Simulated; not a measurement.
CuPd under changes of volume

One of the cells (13.961 Å³/atom); the others are scaled copies at fixed shape and fractional positions:

```
CELL_PARAMETERS angstrom
1.51733 -2.19697 0.00000
1.51733 2.19697 0.00000
0.00000 0.00000 4.18800
ATOMIC_POSITIONS crystal
Pd 0.50000 0.50000 0.50000
Cu 0.00000 0.00000 0.00000
```

The cell comes from a database or a generator and needn't be the stable form of this composition.

* Program: an electronic-structure code
* Functional: PBEsol
* Potentials or basis: built-in PAW earlier set
* Cutoff: 700 eV (not typed: the program's choice for these potentials)
* k mesh: 11 × 11 × 7
* Occupations: fermi-dirac, width 0.05 eV
* Spin: no spin polarisation

| volume (Å³/atom) | energy over the lowest point (meV/atom) | pressure (GPa) |
| --- | --- | --- |
| 13.123 | 0.00 | 1.4 |
| 13.402 | 0.85 | -2.3 |
| 13.682 | ? | ? |
| 13.961 | 20.11 | -8.4 |
| 14.240 | 37.10 | -11.0 |
| 14.519 | 58.18 | -13.2 |
| 14.798 | 82.84 | -15.1 |

Question: What does the run at 13.682 Å³/atom give?

Answer: Energy over the lowest point 7.81 meV/atom; pressure -5.6 GPa.

Worked out: A Birch-Murnaghan fit of order 3 (a polynomial in V^(-2/3)) to the other rows has its minimum at 13.22 Å³/atom with B0 = V·E''(V) = 180 GPa and B' = 5.2 at fixed shape and positions, which overstates the stiffness. It gives 7.82 meV/atom at 13.682 Å³/atom, against the run's 7.81, and -dE/dV = -5.6 GPa, against -5.6.

Energies are extrapolated to zero smearing.

Caveats: the PAW data sets come from PBE, with cores solved anew for the run's functional, which leaves a small shift of forces and pressure.

Timing: 7 timed runs behind this (PBEsol single point; inputs of 2 atoms) took 2.8 to 3.6 s of wall time each (median 3 s), on 2 threads of Intel Xeon 6975P-C (Granite Rapids). Launch command: `dft run input.yaml --threads 2 --pin off --max-ram 5632MiB --backend cpu --events-out ev --progress --plain --runs-dir out`. The hosts were shared, so the times are rough. The program was a development build.
